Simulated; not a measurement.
# Sr2NCl: a single-point run

Aim: a sound single-point run of Sr2NCl. The structure is shown as the input types it.

Program: an electronic-structure code. Level of theory: density functional or hybrid calculation with the settings of its input, plane waves (as first typed). These are calculated values, not measurements.

3 further runs of the same task are left out: 1 for a known fault of the program, 2 that didn't finish.

## 1. The starting structure

The structure is trigonal, space group R-3m (No. 166). Conventional cell: a = 3.889 Å, b = 3.889 Å, c = 21.102 Å, α = 90.00°, β = 90.00°, γ = 120.00°. Around Sr (site symmetry 3m) lie 3 N at 2.61 Å and 3 Cl at 3.13 Å. N (site symmetry -3m) is surrounded by 6 Sr at 2.61 Å. Cl (site symmetry -3m) has 6 Sr at 3.13 Å as nearest neighbours.

As a file:

```cif
data_structure
_symmetry_space_group_name_H-M 'R-3m:H'
_symmetry_Int_Tables_number 166
_cell_length_a 3.8885
_cell_length_b 3.8885
_cell_length_c 21.1018
_cell_angle_alpha 90.000
_cell_angle_beta 90.000
_cell_angle_gamma 120.000
_cell_volume 276.32
loop_
_atom_site_label
_atom_site_type_symbol
_atom_site_symmetry_multiplicity
_atom_site_Wyckoff_symbol
_atom_site_fract_x
_atom_site_fract_y
_atom_site_fract_z
_atom_site_occupancy
Sr1 Sr 6 c 0.33333 0.66667 0.89687 1
N1 N 3 b 0.66667 0.33333 0.83333 1
Cl1 Cl 3 a 0.00000 0.00000 0.00000 1
```

## 2. Running it

Input file input.yaml:

```yaml
crystal:
  lattice:
    - [1.9442560885, 1.1225167761, 7.0339265002]
    - [-1.9442560885, 1.1225167761, 7.0339265002]
    - [0.0, -2.2450335522, 7.0339265002]
  atoms:
    - { symbol: Sr, position: [0.2301990055, 0.2301990055, 0.2301990055] }
    - { symbol: Sr, position: [0.7698009945, 0.7698009945, 0.7698009945] }
    - { symbol: "N", position: [0.5, 0.5, 0.5] }
    - { symbol: Cl, position: [0.0, 0.0, 0.0] }
kpoints:
  mp_grid: { grid: [2, 4, 6] }
hamiltonian:
  xc: r2scan
scf:
  occupations: { method: fixed }
  n_extra_bands: 5
output:
  forces: true
  stress: true
  eigenvalues: true
```

On the command line:

```
$ dft run input.yaml --threads 4 --pin off --max-ram 3686MiB --backend cpu --events-out ev --progress --plain --runs-dir out
```

Q: Will this input give a usable result? If not, why, and what should change?

The program finished normally, with warnings (symmetry narrowed by mesh). Its log warns: «crystal.symmetry: narrowed to the stabiliser of the k-point mesh — unitary ops 12 → 2; excluded 10 operations that carry a point of the 2×4×6 mesh (shift [0, 0 ...»

In the input, kpoints.mp_grid.grid is [2, 4, 6]. The mesh doesn't respect the lattice's symmetry: fewer operations survive, and spurious anisotropy appears.

The test: set kpoints.mp_grid.grid to [6, 6, 6].

Time and hardware: of two timed runs behind this (inputs of 4 atoms), the shorter took 6 s of wall time and the longer 7.5 s, on 4 threads (processor not recorded). Among them: r2SCAN single point, 6 s. The program was a development build.
